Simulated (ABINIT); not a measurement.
# EuO (Fm-3m) in ABINIT: reference runs

How does EuO come out in PBEsol? The cell is run as given.

All numbers are computed with ABINIT 10.8.3 (patched build); they aren't measurements. Logs are shortened: lines on timing, memory, paths and dates and some standing lists are left out, and cuts for length are marked. The log counts tension as positive stress, the text compression.

### Step 1. The structure

It takes space group Fm-3m (No. 225, cubic). The conventional cell has a = 5.144 Å, b = 5.144 Å, c = 5.144 Å, α = 90.00°, β = 90.00°, γ = 90.00°. Eu (site symmetry m-3m) has 6 O at 2.57 Å as nearest neighbours. O (site symmetry m-3m) is surrounded by 6 Eu at 2.57 Å.

### Step 2. Single point, PBEsol, collinear spin, ferromagnetic start

The input, run.abi:

```
pp_dirpath "./"
pseudos "Eu.GGA_PBE-JTH.xml, O.GGA_PBE-JTH.xml"

acell 3.6372865717 3.6372865717 3.6372865717 Angstrom
rprim
     0.0000000000     0.7071067812     0.7071067812
     0.7071067812     0.0000000000     0.7071067812
     0.7071067812     0.7071067812     0.0000000000
ntypat 2
znucl 63 8
natom 2
typat 1 2
xred
     0.0000000000     0.0000000000     0.0000000000
     0.5000000000     0.5000000000     0.5000000000

ecut 23.0
pawecutdg 45.0
pawxcdev 0

kptopt 1
ngkpt 9 9 9
nshiftk 1
shiftk 0.0 0.0 0.0

ixc -116133

nband 21
occopt 3
tsmear 0.05 eV

nsppol 2
spinat
     0.0000000000     0.0000000000     7.0000000000
     0.0000000000     0.0000000000     0.0000000000

nstep 100
tolvrs 1.0e-9

iomode 3
prtwf 0
prtden 0
prteig 0
prtebands 0
enunit 2
```

Potentials or basis: JTH PAW PBE v2.0.

Run with:

```
$ mpirun --bind-to none -np 4 abinit run.abi > log 2>&1
```

run.abo:

```text
.Version 10.8.3 of ABINIT
 Symmetries : space group Fm -3 m (#225); Bravais cF (face-center cubic)
================================================================================
 Values of the parameters that define the memory need of the present run
     intxc =       0    ionmov =       0      iscf =      17    lmnmax =      32
     lnmax =       8     mgfft =      30  mpssoang =       4    mqgrid =    3001
     natom =       2  nloc_mem =       2    nspden =       2   nspinor =       1
    nsppol =       2      nsym =      48    n1xccc =       1    ntypat =       2
    occopt =       3   xclevel =       2
       mpw =        1225          nfft =       27000          nkpt =          35
Pmy_natom=         1
 PAW method is used; the additional fine FFT grid is defined by:
   mgfftf=        45    nfftf =     91125
================================================================================
================================================================================

--------------------------------------------------------------------------------
------------- Echo of variables that govern the present computation ------------
--------------------------------------------------------------------------------
 -outvars: echo values of preprocessed input variables --------
            acell      6.8734754620E+00  6.8734754620E+00  6.8734754620E+00 Bohr
              amu      1.51965000E+02  1.59994000E+01
             ecut      2.30000000E+01 Hartree
           enunit           2
              ixc     -116133
         kptrlatt        9    0    0      0    9    0      0    0    9
          kptrlen      6.18612792E+01
            natom           2
            nband          21
            ngfft          30      30      30
          ngfftdg          45      45      45
             nkpt          35
           nspden           2
           nsppol           2
            nstep         100
             nsym          48
           ntypat           2
           occopt           3
        pawecutdg      4.50000000E+01 Hartree
         pawxcdev           0
           prtden           0
        prtebands           0
           prteig           0
            prtwf           0
            rprim      0.0000000000E+00  7.0710678120E-01  7.0710678120E-01
                       7.0710678120E-01  0.0000000000E+00  7.0710678120E-01
                       7.0710678120E-01  7.0710678120E-01  0.0000000000E+00
          spgroup         225
           spinat      0.0000000000E+00  0.0000000000E+00  7.0000000000E+00
                       0.0000000000E+00  0.0000000000E+00  0.0000000000E+00
           tolvrs      1.00000000E-09
           tsmear      1.83746611E-03 Hartree
            typat      1  2
           useylm           1
           xangst      0.0000000000E+00  0.0000000000E+00  0.0000000000E+00
                       2.5719500000E+00  2.5719500000E+00  2.5719500000E+00
            xcart      0.0000000000E+00  0.0000000000E+00  0.0000000000E+00
                       4.8602811096E+00  4.8602811096E+00  4.8602811096E+00
             xred      0.0000000000E+00  0.0000000000E+00  0.0000000000E+00
                       5.0000000000E-01  5.0000000000E-01  5.0000000000E-01
            znucl       63.00000    8.00000

================================================================================

 chkinp: Checking input parameters for consistency.

================================================================================
== DATASET  1 ==================================================================

--- !DatasetInfo
iteration_state: {dtset: 1, }
dimensions: {natom: 2, nkpt: 35, mband: 21, nsppol: 2, nspinor: 1, nspden: 2, mpw: 1225, }
cutoff_energies: {ecut:  23.0, pawecutdg:  45.0, }
electrons: {nelect:   2.30000000E+01, charge:   0.00000000E+00, occopt:   3.00000000E+00, tsmear:   1.83746611E-03, }
meta: {optdriver: 0, ionmov: 0, optcell: 0, iscf: 17, paral_kgb: 0, }
...

 Real(R)+Recip(G) space primitive vectors, cartesian coordinates (Bohr,Bohr^-1):
 R(1)=  0.0000000  4.8602811  4.8602811  G(1)= -0.1028747  0.1028747  0.1028747
 R(2)=  4.8602811  0.0000000  4.8602811  G(2)=  0.1028747 -0.1028747  0.1028747
 R(3)=  4.8602811  4.8602811  0.0000000  G(3)=  0.1028747  0.1028747 -0.1028747
 Unit cell volume ucvol=  2.2962235E+02 bohr^3
 Angles (23,13,12)=  6.00000000E+01  6.00000000E+01  6.00000000E+01 degrees

 Coarse grid specifications (used for wave-functions):

 getcut: wavevector=  0.0000  0.0000  0.0000  ngfft=  30  30  30
         ecut(hartree)=     23.000   => boxcut(ratio)=   2.02394

 Fine grid specifications (used for densities):

 getcut: wavevector=  0.0000  0.0000  0.0000  ngfft=  45  45  45
[... 95 lines left out ...]
  Sum:                 9.806661     9.182161     18.988822     0.624499
 Total magnetization (from the atomic spheres):                0.624499
 Total magnetization (exact up - dn):                          0.636731

================================================================================

 ----iterations are completed or convergence reached----

 Mean square residual over all n,k,spin=   20.470E-11; max=  15.504E-08
 reduced coordinates (array xred) for    2 atoms
       0.000000000000      0.000000000000      0.000000000000
       0.500000000000      0.500000000000      0.500000000000
 rms dE/dt=  0.0000E+00; max dE/dt=  0.0000E+00; dE/dt below (all hartree)
    1       0.000000000000      0.000000000000      0.000000000000
    2       0.000000000000      0.000000000000      0.000000000000

 cartesian coordinates (angstrom) at end:
    1      0.00000000000000     0.00000000000000     0.00000000000000
    2      2.57195000001677     2.57195000001677     2.57195000001677

 cartesian forces (hartree/bohr) at end:
    1     -0.00000000000000    -0.00000000000000    -0.00000000000000
    2     -0.00000000000000    -0.00000000000000    -0.00000000000000
 frms,max,avg= 0.0000000E+00 0.0000000E+00   0.000E+00  0.000E+00  0.000E+00 h/b

 cartesian forces (eV/Angstrom) at end:
    1     -0.00000000000000    -0.00000000000000    -0.00000000000000
    2     -0.00000000000000    -0.00000000000000    -0.00000000000000
 frms,max,avg= 0.0000000E+00 0.0000000E+00   0.000E+00  0.000E+00  0.000E+00 e/A
 length scales=  6.873475461955  6.873475461955  6.873475461955 bohr
              =  3.637286571700  3.637286571700  3.637286571700 angstroms
 Fermi (or HOMO) energy (hartree) =   0.16698   Average Vxc (hartree)=  -0.40228
 Magnetization (Bohr magneton)=  6.36726228E-01
 Total spin up =  1.18183631E+01   Total spin down =  1.11816369E+01
 Eigenvalues (hartree) for nkpt=  35  k points, SPIN UP:
 kpt#   1, nband= 21, wtk=  0.00137, kpt=  0.0000  0.0000  0.0000 (reduced coord)
  -1.35249   -0.56149   -0.56149   -0.56149   -0.52848    0.01782    0.01782    0.01782
   0.14328    0.14328    0.14328    0.15417    0.15693    0.20022    0.20022    0.20022
   0.22457    0.22457    0.22457    0.31035    0.31035
      occupation numbers for kpt#   1
   1.00000    1.00000    1.00000    1.00000    1.00000    1.00000    1.00000    1.00000
   1.00000    1.00000    1.00000    0.99906    0.99579    0.00000    0.00000    0.00000
   0.00000    0.00000    0.00000    0.00000    0.00000
 prteigrs : prtvol=0 or 1, do not print more k-points.

 Eigenvalues (hartree) for nkpt=  35  k points, SPIN DOWN:
 kpt#   1, nband= 21, wtk=  0.00137, kpt=  0.0000  0.0000  0.0000 (reduced coord)
  -1.34241   -0.55386   -0.55386   -0.55386   -0.52873    0.01663    0.01663    0.01663
   0.15593    0.15848    0.17095    0.17095    0.17095    0.21112    0.21112    0.21112
   0.23325    0.23325    0.23325    0.30654    0.30654
      occupation numbers for kpt#   1
   1.00000    1.00000    1.00000    1.00000    1.00000    1.00000    1.00000    1.00000
   0.99756    0.99028    0.10334    0.10334    0.10334    0.00000    0.00000    0.00000
   0.00000    0.00000    0.00000    0.00000    0.00000
 prteigrs : prtvol=0 or 1, do not print more k-points.

 Fermi (or HOMO) energy (eV) =   4.54367   Average Vxc (eV)= -10.94657
 Eigenvalues (   eV  ) for nkpt=  35  k points, SPIN UP:
 kpt#   1, nband= 21, wtk=  0.00137, kpt=  0.0000  0.0000  0.0000 (reduced coord)
 -36.80308  -15.27900  -15.27900  -15.27900  -14.38076    0.48486    0.48486    0.48486
   3.89880    3.89880    3.89880    4.19514    4.27031    5.44834    5.44834    5.44834
   6.11079    6.11079    6.11079    8.44499    8.44499
 prteigrs : prtvol=0 or 1, do not print more k-points.

 Eigenvalues (   eV  ) for nkpt=  35  k points, SPIN DOWN:
 kpt#   1, nband= 21, wtk=  0.00137, kpt=  0.0000  0.0000  0.0000 (reduced coord)
 -36.52890  -15.07142  -15.07142  -15.07142  -14.38746    0.45240    0.45240    0.45240
   4.24303    4.31247    4.65170    4.65170    4.65170    5.74500    5.74500    5.74500
   6.34711    6.34711    6.34711    8.34126    8.34126
 prteigrs : prtvol=0 or 1, do not print more k-points.

--- !EnergyTerms
iteration_state     : {dtset: 1, }
comment             : Components of total free energy in Hartree
kinetic             :  1.90014511411114E+01
hartree             :  2.32560423907968E+01
xc                  : -8.68162238790303E+00
Ewald energy        : -8.80805885500938E+01
psp_core            :  8.55384971023503E+00
local_psp           : -5.70797730922950E+01
PAW spherical_terms : -9.44977086209367E+00
internal            : -1.12480411650242E+02
'-kT*entropy'       : -1.95422916177161E-03
total_energy        : -1.12482365879404E+02
total_energy_eV     : -3.06080110380622E+03
...

--- !EnergyTermsDC
iteration_state     : {dtset: 1, }
comment             : '"Double-counting" decomposition of free energy'
band_energy         : -6.17158751306572E+00
Ewald energy        : -8.80805885500938E+01
psp_core            :  8.55384971023503E+00
xc_dc               : -2.05896876941520E+01
PAW spherical_terms : -6.19239804444998E+00
internal            : -1.12480412091526E+02
'-kT*entropy'       : -1.95422916177161E-03
total_energy_dc     : -1.12482366320688E+02
total_energy_dc_eV  : -3.06080111581417E+03
...

--- !EnergyTermsWithPAWCore
iteration_state     : {dtset: 1, }
comment             : 'Components of total free energy, including PAW core contributions'
Total energy        : -1.09156548881024E+04
Total energy DC     : -1.09156548885436E+04
Total energy (eV)   : -2.97030101287984E+05
Total energy DC (eV): -2.97030101299992E+05
...

 Cartesian components of stress tensor (hartree/bohr^3)
  sigma(1 1)=  5.40211231E-04  sigma(3 2)=  0.00000000E+00
  sigma(2 2)=  5.40211231E-04  sigma(3 1)=  0.00000000E+00
  sigma(3 3)=  5.40211231E-04  sigma(2 1)=  0.00000000E+00

-Cartesian components of stress tensor (GPa)         [Pressure= -1.5894E+01 GPa]
- sigma(1 1)=  1.58935631E+01  sigma(3 2)=  0.00000000E+00
- sigma(2 2)=  1.58935631E+01  sigma(3 1)=  0.00000000E+00
- sigma(3 3)=  1.58935631E+01  sigma(2 1)=  0.00000000E+00

== END DATASET(S) ==============================================================
================================================================================

 -outvars: echo values of variables after computation  --------
            acell      6.8734754620E+00  6.8734754620E+00  6.8734754620E+00 Bohr
           etotal     -1.1248236632E+02
            fcart     -0.0000000000E+00 -0.0000000000E+00 -0.0000000000E+00
                      -0.0000000000E+00 -0.0000000000E+00 -0.0000000000E+00
            rprim      0.0000000000E+00  7.0710678120E-01  7.0710678120E-01
                       7.0710678120E-01  0.0000000000E+00  7.0710678120E-01
                       7.0710678120E-01  7.0710678120E-01  0.0000000000E+00
           strten      5.4021123116E-04  5.4021123116E-04  5.4021123116E-04
                       0.0000000000E+00  0.0000000000E+00  0.0000000000E+00
           xangst      0.0000000000E+00  0.0000000000E+00  0.0000000000E+00
                       2.5719500000E+00  2.5719500000E+00  2.5719500000E+00
             xred      0.0000000000E+00  0.0000000000E+00  0.0000000000E+00
                       5.0000000000E-01  5.0000000000E-01  5.0000000000E-01
 Calculation completed.
```

Run time: 73 s. Hardware: 4 MPI ranks of Intel Xeon 6975P-C (Granite Rapids), shared host; peak memory 0.64 GiB.

What came out:

- Free energy: -3060.8011 eV
- Pressure: -15.9 GPa
- Band gap on the k mesh: none (metal or under the smearing width)
- Net moment: 0.64 μB per cell
- Site moments: Eu +0.63; O -0.01 μB
- Valence electrons inside the program's atomic spheres: Eu 14.54; O 4.45

Caveat: so large a pressure means that the cell lies far from this level's equilibrium, or that cutoff or potentials fall short; the potentials were made for another functional, which shifts forces and pressure; spin-orbit coupling is left out, which moves the levels of the heavy elements; the moment fell far below its start of 7 μB, so a state of higher moment may lie lower in energy; a cell with one magnetic atom can't hold antiferromagnetic order, which such compounds often take; without U or exact exchange the f levels are misplaced, which can close gaps and shift moments and volumes. The state reached can hang on the start; a lower one may exist.

(Part 1 of 2 ends here.)
